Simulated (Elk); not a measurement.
## Where the states of PrIn lie

```
Pr In
1.0
     3.89873    0.00000    0.00000
     0.00000    3.89873    0.00000
     0.00000    0.00000    3.89873
Pr In
1 1
Direct
  0.50000 0.50000 0.50000
  0.00000 0.00000 0.00000
```

The cell is the one relaxed in the Materials Project (mp-20023), not relaxed further here; entries there can be hypothetical.

Where the f shell is localised, expect the real compound to differ from this run without U.

Runs of this kind can end on a higher state of the open shell or of the magnetic order, so this needn't be the ground state of the method.

No spin–orbit coupling, which matters for the heavy atoms here.

All numbers below come from DFT, PBE, all-electron APW+lo, Dirac cores, scalar-relativistic bands in Elk 11.2.3 with local patches.

Settings: a Γ-centred 8×8×8 k mesh, Fermi–Dirac smearing of 0.0272 eV, R·Kmax = 8 on the mean sphere radius, lmax = 10, spin-polarised from start moments Pr1 up, ending with a cell moment of 2.73 μB; no run of a second program bears this one out, and levels, gaps and moments can depend on Elk's basis and start.

States per eV and cell, averaged over 0.6 eV, from -7.3 to 5.9 eV, with energies (bin centres) from the Fermi level; empty bins are left out. The partial columns, the largest 4 alone, are parts inside the muffin-tin spheres by angular momentum, or the part between the spheres (interstitial), summed over atoms of an element and both spins.

```tsv
E (eV)	spin-up	spin-down	Pr f	interstitial	Pr d	In p
-7.1	0.03	0.01	0.00	0.02	0.00	0.00
-6.5	0.13	0.09	0.00	0.12	0.00	0.00
-5.9	0.24	0.20	0.00	0.22	0.00	0.01
-5.3	0.69	0.54	0.00	0.57	0.04	0.01
-4.8	0.53	0.72	0.01	0.55	0.07	0.01
-4.2	0.09	0.14	0.00	0.10	0.02	0.01
-3.6	0.02	0.03	0.00	0.02	0.00	0.00
-3.0	0.06	0.01	0.00	0.05	0.00	0.01
-2.4	0.28	0.12	0.00	0.25	0.04	0.07
-1.9	0.94	0.53	0.03	0.88	0.19	0.27
-1.3	0.81	1.00	0.07	1.04	0.25	0.32
-0.7	1.37	0.69	0.52	0.89	0.28	0.27
-0.1	5.60	0.79	4.66	1.03	0.41	0.21
0.5	4.61	0.57	3.97	0.68	0.35	0.10
1.0	3.62	2.21	3.31	1.28	0.82	0.26
1.6	1.16	8.44	7.25	1.24	0.72	0.27
2.2	0.73	3.32	2.69	0.63	0.55	0.09
2.8	1.01	1.35	0.66	0.71	0.80	0.07
3.3	0.75	1.09	0.16	0.66	0.83	0.05
3.9	0.62	0.83	0.08	0.51	0.63	0.07
4.5	0.80	0.64	0.07	0.47	0.63	0.10
5.1	0.90	0.80	0.06	0.50	0.81	0.12
5.7	0.79	0.88	0.05	0.48	0.87	0.15
```

Task: Which of the resolved shells contributes most within 0.3 eV of the Fermi level?

Result: Pr f, with 76 % of all states there; Pr d follows with 6 %.

Task: Where is the centre of the filled Pr f states between -15 eV and the top of the filled states?

Result: -0.30 eV from the Fermi level.

Timing: the Elk run behind this (2 atoms in its input) took 4.1 min (wall time) on one thread (processor not recorded).
